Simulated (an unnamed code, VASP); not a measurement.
## Two plane-wave programs on TlCl

```
CELL_PARAMETERS angstrom
0.00000 3.21955 3.21955
3.21955 0.00000 3.21955
3.21955 3.21955 0.00000
ATOMIC_POSITIONS crystal
Tl 0.00000 0.00000 0.00000
Cl 0.50000 0.50000 0.50000
```

The cell comes from a database or a generator and needn't be the stable form of this composition.

Alike in both runs: task single point; functional HSE(alpha, omega); k mesh 4 × 4 × 4; occupations fermi-dirac, width 0.05 eV; no spin polarisation.

|  | VASP | unnamed code |
| --- | --- | --- |
| version | VASP 6.6.1 | unnamed code |
| potentials or method | VASP PAW PBE potentials, release 64 (Tl_d, Cl) | unnamed-code PAW |
| plane-wave cutoff (eV) | 520 | 420 |
| valence electrons in the cell | 20 | 20 |

The unnamed code gave:

| Property | Result |
| --- | --- |
| gap on the k mesh at the Fermi level (eV) | 2.88 |
| least direct gap on the mesh (eV) | 2.88 |
| pressure (GPa) | 0.8 |

Question: Which values does VASP return?

Answer: gap on the k mesh at the Fermi level (eV): 2.89; least direct gap on the mesh (eV): 2.89; pressure (GPa): 0.8.

With one functional, cell and mesh, what is left measures potentials, basis and numerics.

Caveats: the k mesh is coarse (spacing up to 0.42 Å⁻¹), so the values aren't converged, least of all with exact exchange; spin-orbit coupling is left out, which as a rule narrows the gap of such compounds by several tenths of an eV; the PAW data sets were made with another functional, which shifts forces and pressure a little (VASP); the PAW data sets come from PBE, with cores solved anew for the run's functional, which leaves a small shift of forces and pressure (unnamed code); the thresholds are loose for stress (unnamed code). A k mesh can miss the band edges.

Time and hardware:

|  | VASP | unnamed code |
| --- | --- | --- |
| wall time | not given | 9.6 s |
| run on | 1 core | 2 threads |
| processor | Intel Xeon 6975P-C (Granite Rapids) | AMD EPYC 7R13 (Zen 3) |
| GPUs | none | 1 NVIDIA H100 GPU |
| launch command | `mpirun -np 1 vasp_std > vasp.out` | not recorded |

Each time is that of a single run on a shared host, so it is rough. A run may also have computed things that aren't shown. The unnamed code was a development build. These times show the scale of the cost.
